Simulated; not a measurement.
**Does relaxation matter for the field gradients of SnCl2 with sulfur replacing Cl?**

Start: a supercell of SnCl2 (space group Pnma) built from a structure deposited in the COD, with all atoms left at the host's positions.

```cif
data_Sn8SCl15
_symmetry_space_group_name_H-M 'Pm'
_symmetry_Int_Tables_number 6
_cell_length_a 7.7930
_cell_length_b 8.8600
_cell_length_c 9.2070
_cell_angle_alpha 90.000
_cell_angle_beta 90.000
_cell_angle_gamma 90.000
loop_
_atom_site_label
_atom_site_type_symbol
_atom_site_symmetry_multiplicity
_atom_site_Wyckoff_symbol
_atom_site_fract_x
_atom_site_fract_y
_atom_site_fract_z
Sn1 Sn 1 a 0.2310 0.0000 0.9260
Sn2 Sn 1 b 0.2310 0.5000 0.9260
Sn3 Sn 2 c 0.7690 0.2500 0.0740
Sn5 Sn 1 a 0.7310 0.0000 0.5740
Sn6 Sn 1 b 0.7310 0.5000 0.5740
Sn7 Sn 2 c 0.2690 0.2500 0.4260
Cl9 Cl 1 a 0.0220 0.0000 0.1550
Cl10 Cl 1 b 0.0220 0.5000 0.1550
Cl11 Cl 2 c 0.9780 0.2500 0.8450
Cl13 Cl 1 a 0.5220 0.0000 0.3450
Cl14 Cl 1 b 0.5220 0.5000 0.3450
Cl15 Cl 2 c 0.4780 0.2500 0.6550
S S 1 a 0.6440 0.0000 0.9250
Cl18 Cl 1 b 0.6440 0.5000 0.9250
Cl19 Cl 2 c 0.3560 0.2500 0.0750
Cl21 Cl 1 a 0.1440 0.0000 0.5750
Cl22 Cl 1 b 0.1440 0.5000 0.5750
Cl23 Cl 2 c 0.8560 0.2500 0.4250
```

One atom of each set is listed.

Computed with an electronic-structure code: DFT, PBE, plane waves and PAW, scalar-relativistic, 420 eV cutoff, Γ-centred 3×2×2 k-points, Fermi–Dirac smearing 0.01 eV, cell charge -1.

The largest force at the start is 1.2 eV/Å. Relaxing the ions at fixed cell moves them by 0.701 Å at most (atom 1, Sn) and 0.206 Å rms.

| site | moved (Å) | first shell before | first shell after | V_zz before (10²¹ V/m²) | η before |
| --- | --- | --- | --- | --- | --- |
| Sn1 | 0.701 | 6 Cl at 2.66–3.30 Å, 1 S at 3.22 Å | 1 S at 2.66 Å, 2 Cl at 2.68 Å; also 3 Cl at 3.32–3.33 Å | -5.32 | 0.63 |
| Sn2 | 0.065 | 7 Cl at 2.66–3.30 Å | 7 Cl at 2.60–3.31 Å | -6.76 | 0.86 |
| Sn3 | 0.196 | 6 Cl at 2.66–3.30 Å, 1 S at 2.78 Å | 3 Cl at 2.65–2.92 Å, 1 S at 2.68 Å; also 2 Cl at 3.22–3.33 Å | -18.55 | 0.51 |
| Sn6 | 0.083 | 7 Cl at 2.66–3.30 Å | 7 Cl at 2.70–3.21 Å | -6.41 | 0.82 |
| Sn7 | 0.114 | 7 Cl at 2.66–3.30 Å | 7 Cl at 2.72–3.22 Å; also 1 Cl at 3.59 Å | -7.47 | 0.74 |
| Cl9 | 0.120 | 3 Sn at 2.66–3.06 Å | 2 Sn at 2.85 Å, angle 92°; also 1 Sn at 3.32 Å | 5.86 | 0.23 |
| Cl11 | 0.185 | 3 Sn at 2.66–3.06 Å | 2 Sn at 2.65–2.86 Å, angle 106° | 5.37 | 0.05 |
| Cl14 | 0.205 | 3 Sn at 2.66–3.06 Å | 3 Sn at 2.74–2.98 Å | 6.15 | 0.12 |
| S | 0.228 | 4 Sn at 2.78–3.30 Å | 4 Sn at 2.66–2.97 Å | -6.37 | 0.47 |
| Cl18 | 0.060 | 4 Sn at 2.78–3.30 Å | 4 Sn at 2.92–3.21 Å | -5.72 | 0.59 |
| Cl19 | 0.134 | 4 Sn at 2.78–3.30 Å | 4 Sn at 2.68–3.22 Å | -7.23 | 0.42 |

Task: What are V_zz and η after the relaxation?

Result: 

| site | V_zz after | η after | change of V_zz |
| --- | --- | --- | --- |
| Sn1 | -17.75 | 0.22 | – |
| Sn2 | -10.44 | 0.25 | -3.68 |
| Sn3 | -13.83 | 0.38 | +4.72 |
| Sn6 | 6.64 | 0.65 | – |
| Sn7 | 4.58 | 0.63 | – |
| Cl9 | -5.50 | 0.06 | -11.36 |
| Cl11 | 7.29 | 0.97 | +1.92 |
| Cl14 | 5.54 | 0.78 | -0.61 |
| S | -2.89 | 0.47 | +3.48 |
| Cl18 | -4.66 | 0.76 | +1.06 |
| Cl19 | 6.68 | 0.96 | – |

The largest change of V_zz along a kept axis is on Cl9, from 5.86 to -5.50. In per cent, |V_zz| changes by -25 to +54 on Sn, -19 to +36 on Cl, -55 on S (all sites that start above 0.5, bar those whose gradient vanishes or changes sign or whose main axis turns by over 40°). Where |V_zz| stays above 0.1 and the axes keep their order, η moves most on Cl11, from 0.05 to 0.97. On S V_xx and V_yy change places (or their axes turn by over 50°), so the two values of η hide a larger change. V_zz changes sign on Cl9 (axis turned by 26°). On Sn7, Cl19, Sn6, Sn1 the largest principal value lies along another axis in the second run, so the two V_zz can't be compared directly. The table leaves out 7 of the 18 sites, with |V_zz| up to 9.09; their tensors move by 2.76 at most along any direction. The statements above cover all sites. The host's own positions weren't relaxed first, so part of the change far from the defect can be the host's relaxation.

The defect repeats with the cell of 24 atoms, so it feels its images: sites between two images don't show the values beside a lone defect, and zeros or small values of η there can come from the images' arrangement. Cl and Sn carry a gradient in the pure host already, so the values there aren't the defect's effect alone. A uniform background compensates the cell's charge. Without spin–orbit coupling (the program notes it for Sn) the gradients can shift by some per cent, and by up to a factor of two, as the program warns.
Before: The neighbours have not yet relaxed around the defect (largest force 1.2 eV/Å), so a real crystal will differ.
After: The relaxation keeps the site symmetry m of the start, so the impurity can move only within its mirror plane; a start off the site could end lower.

Of two timed runs behind this (inputs of 24 atoms), the shorter took 62 s of wall time and the longer 4.9 min, on one thread of Intel Xeon Platinum 8488C (Sapphire Rapids). Launch command: `dft run input.yaml --threads 1 --pin off --max-ram 3072MiB --backend cpu --events-out ev --progress --plain --runs-dir out`. The machines were shared, and the program was a development build.
